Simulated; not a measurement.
Crystal: TiPd.

```
Pd Ti
1.0
     3.18000    0.00000    0.00000
     0.00000    3.18000    0.00000
     0.00000    0.00000    3.18000
Pd Ti
1 1
Direct
  0.00000 0.00000 0.00000
  0.50000 0.50000 0.50000
```

Program: an electronic-structure code. Alike in all runs: potentials or basis built-in PAW; cell as given; smearing fermi-dirac 0.05 eV.

Q: Order these runs on this cell by their pressure, lowest first.
A. level LDA; spin SOC, no magnetisation; k mesh 6 × 6 × 6; cutoff (eV) 420; points for each segment of the path 14; mesh quality not flagged
B. level r2SCAN; spin off; k mesh 5 × 5 × 5; cutoff (eV) 500; mesh quality coarse
C. level r2SCAN; spin SOC, no magnetisation; k mesh 6 × 6 × 6; cutoff (eV) 500; points for each segment of the path 14; mesh quality not flagged
D. level BLYP; spin off; k mesh 8 × 8 × 8; cutoff (eV) 420; points for each segment of the path 14; mesh quality not flagged
E. level PBEsol; spin SOC, no magnetisation; k mesh 6 × 6 × 6; cutoff (eV) 420; points for each segment of the path 14; mesh quality not flagged

A: A (-11.9 GPa), E (-7.3 GPa), C (-4.0 GPa), B (-2.5 GPa), D (5.7 GPa).

Caveats: some runs use coarse meshes; the PAW data sets come from PBE, with cores solved anew for the run's functional, which leaves a small shift of forces and pressure; the potentials were made for another functional, which shifts forces and pressure (some runs); the density of states is complete only up to the lowest level of the last band computed (some runs).

Not every run made on this cell is shown here.

Time and hardware: 5 timed runs behind this (inputs of 2 atoms) needed 0.63 to 5.7 s of wall time each (median 2.5 s), on 2 threads of AMD EPYC 9R45 (Zen 5) or Arm Neoverse V1. Of these: BLYP band structure, 0.63 s; LDA band structure with spin-orbit coupling, 2.5 s; PBEsol band structure with spin-orbit coupling, 3.3 s; r2SCAN band structure with spin-orbit coupling, 5.7 s. Each time covers all that its run computed. The hosts were shared, and the program was a development build.
